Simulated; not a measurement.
# How the vibrations of Ta2Si change with volume

Computed with an electronic-structure code, DFT PBEsol, scalar-relativistic, plane waves, PAW. Cutoff 420 eV, 10×10×10 k-points (Γ-centred), Fermi-Dirac smearing of 0.15 eV. No spin polarisation. Phonons by linear response, acoustic sum rule imposed.

Relaxed structure:
```cif
data_structure
_symmetry_space_group_name_H-M 'P 1'
_symmetry_Int_Tables_number 1
_cell_length_a 5.0189
_cell_length_b 5.0189
_cell_length_c 5.0189
_cell_angle_alpha 104.605
_cell_angle_beta 104.605
_cell_angle_gamma 119.715
_cell_volume 94.95
loop_
_atom_site_label
_atom_site_type_symbol
_atom_site_fract_x
_atom_site_fract_y
_atom_site_fract_z
_atom_site_occupancy
Ta1 Ta 0.66258 0.83742 0.50000 1
Ta2 Ta 0.83742 0.33742 0.17484 1
Ta3 Ta 0.33742 0.16258 0.50000 1
Ta4 Ta 0.16258 0.66258 0.82516 1
Si1 Si 0.25000 0.25000 0.00000 1
Si2 Si 0.75000 0.75000 0.00000 1
```

In a metal, frequencies depend on the k mesh and the smearing, soft modes most. Spin–orbit coupling is left out, which can shift energies with elements as heavy as these.

Cells at 0.98 and 1.02 times the equilibrium volume were relaxed in shape and atoms as far as symmetry leaves them free; γ = −d ln ν / d ln V, modes matched by rank.

Q: Give the optical frequencies at Γ (cm⁻¹) at the three volumes and the mode Grüneisen parameters.

A:
| 0.98 V | V | 1.02 V | γ | degeneracy |
| --- | --- | --- | --- | --- |
| 117 | 112 | 108 | 1.87 | 1 |
| 119 | 115 | 111 | 1.83 | 2 |
| 122 | 119 | 115 | 1.60 | 2 |
| 162 | 157 | 152 | 1.65 | 1 |
| 172 | 165 | 159 | 1.88 | 1 |
| 172 | 166 | 160 | 1.85 | 1 |
| 172 | 167 | 162 | 1.43 | 1 |
| 320 | 310 | 301 | 1.47 | 1 |
| 414 | 402 | 391 | 1.42 | 2 |
| 432 | 420 | 407 | 1.49 | 2 |
| 451 | 436 | 421 | 1.76 | 1 |

Q: What pressures hold the two strained cells, and what bulk modulus follows?

A: 4.77 GPa at 0.98 V and -4.31 GPa at 1.02 V, so B = −dP/d ln V ≈ 227 GPa.

Wall times, where recorded: PBEsol cell relaxation (6 atoms), 51 s; PBEsol fixed-volume relaxation (2 runs, 6 atoms), 53 to 58 s each; PBEsol phonon run (3 runs), 12 to 18 min each. They ran on 2 threads of various AMD EPYC and Arm Neoverse processors. Launch command of the longest: `dft run input.yaml --threads 2 --pin off --max-ram 7168MiB --backend cpu --events-out ev --progress --plain --runs-dir out`. Each time covers all that its run computed. The hosts were shared, and the program was a development build.
